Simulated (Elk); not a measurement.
**Deep levels in VIr**

```
V Ir
1.0
     2.74700    0.00000    0.00000
     0.00000    2.74700    0.00000
     0.00000    0.00000    3.63273
V Ir
1 1
Direct
  0.50000 0.50000 0.50000
  0.00000 0.00000 0.00000
```

Atoms are numbered in the order listed.

The cell is the one relaxed in the Materials Project (mp-1281), not relaxed further here; entries there can be hypothetical.

All numbers below come from Elk 11.2.3 with local patches, DFT, PBE, all-electron APW+lo, Dirac cores, scalar-relativistic bands.

Settings: a Γ-centred 12×12×9 k mesh, Fermi–Dirac smearing of 0.0816 eV, R·Kmax = 8 on the mean sphere radius, lmax = 10, no spin polarisation; no run of a second program bears this one out, and levels, gaps and moments can depend on Elk's basis and start.

Levels are Kohn–Sham eigenvalues in eV below the Fermi level. Cores are solved by the Dirac equation on point nuclei, without Breit or QED terms; the bands are scalar-relativistic. These are initial-state values: measured binding energies are usually larger (except deep s levels of the heaviest atoms), while splittings and shifts carry over better.

Ir2 (sphere radius 2.39 bohr, 75.14 e inside): 1s 76016.9, 2s 13283.7, 2p1/2 12722.9, 2p3/2 11095.0, 3s 3102.7, 3p1/2 2851.9, 3p3/2 2495.4, 3d3/2 2077.3, 3d5/2 2000.3, 4s 657.65, 4p1/2 551.85, 4p3/2 467.54, 4d3/2 294.32, 4d5/2 278.67, 5s 92.23

Question: List the core levels of V1.

Answer: 1s 5357.9, 2s 596.92, 2p1/2 502.16, 2p3/2 495.06.

Question: What are the spin–orbit splittings of the core shells of Ir2?

Answer: 2p 1627.9 eV, 3p 356.5 eV, 3d 77.0 eV, 4p 84.3 eV, 4d 15.6 eV.

Shifts from these values (positive: deeper below the Fermi level) under changes of the run:

| change | V1 1s (eV) | V1 2p3/2 (eV) | Ir2 1s (eV) | Ir2 5s (eV) |
| --- | --- | --- | --- | --- |
| volume scaled by 1.03 | +0.09 | +0.08 | -0.02 | -0.05 |
| volume scaled by 0.97 | -0.10 | -0.09 | +0.02 | +0.05 |

Cost: 3 timed runs behind this (inputs of 2 atoms) took 1.9 to 2.2 min of wall time each, on one thread (processor not recorded).
